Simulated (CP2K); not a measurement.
Runs of CP2K 2026.2 on CuO (Tenorite). Symmetry: C2/c, No. 15, monoclinic system. Conventional cell: a = 4.684 Å, b = 3.423 Å, c = 5.129 Å, α = 90.00°, β = 99.54°, γ = 90.00°. Cu (site symmetry -1) has 4 O at 1.95 to 1.96 Å as nearest neighbours. O (site symmetry 2) has 4 Cu at 1.95 to 1.96 Å as nearest neighbours. 

```tsv
level	potentials or basis	smearing	EPS_DEFAULT	NGRIDS	points a segment of the path (NPOINTS)	bands added on the path	CUTOFF of the grids	gap on the mesh (eV)	pressure (GPa)	largest force (eV/Å)
PBEsol	POTENTIAL_UZH Cu GTH-PBE-q11, O GTH-PBE-q6; TZVP-MOLOPT-PBE-GTH basis	fermi-dirac 0.01 eV	1.0E-10	4	6	6	600 Ry	none	1.1	0.35
TB-mBJ	POTENTIAL_UZH Cu GTH-PBE-q11, O GTH-PBE-q6; TZVP-MOLOPT-PBE-GTH basis	fermi-dirac 0.1 eV	1.0E-10	5	6	2	850 Ry	none	-	-
LDA	GTH_POTENTIALS Cu GTH-PADE-q11, O GTH-PADE-q6; TZVP-MOLOPT-PBE-GTH basis	fermi-dirac 0.05 eV	1.0E-9	4	6	4	600 Ry	none	-6.1	(b)
r2SCAN	POTENTIAL_UZH Cu GTH-SCAN-q11, O GTH-SCAN-q6; TZVP-MOLOPT-SCAN-GTH basis	fermi-dirac 0.0259 eV	1.0E-10	4	8	4	850 Ry	none	1.0	(a)
```

Alike in all rows: task band structure; no spin polarisation; cell as given; k mesh 10 × 10 × 5.

Fill in the values left out.

(a) 0.30; (b) 0.36.

Caveats: the basis of atomic orbitals isn't converged, which shifts pressures, moduli and gaps; the run has no spin polarisation; semilocal functionals often make such compounds metallic where correlation or magnetic order opens a gap, which also shifts bond lengths; the potentials were made for another functional, which shifts forces and pressure (some runs); this is a model potential without an energy functional, so only levels have meaning (some runs).

A gap of «none» marks a metal or a gap under the smearing width.

Runs at the PBE level aren't shown here.

Wall time of the runs with 4 atoms in the input: LDA band structure, 2.4 min; PBEsol band structure, 3 min; r2SCAN band structure, 5 min; TB-mBJ band structure, 14 min. They ran on 2 threads of Arm Neoverse V1. Launch command: `OMP_NUM_THREADS=2 cp2k.psmp -i cuo_bands.inp -o cuo_bands.out`. The times give a sense of scale, and aren't a controlled comparison. The hosts were shared with other jobs, which can slow a run.
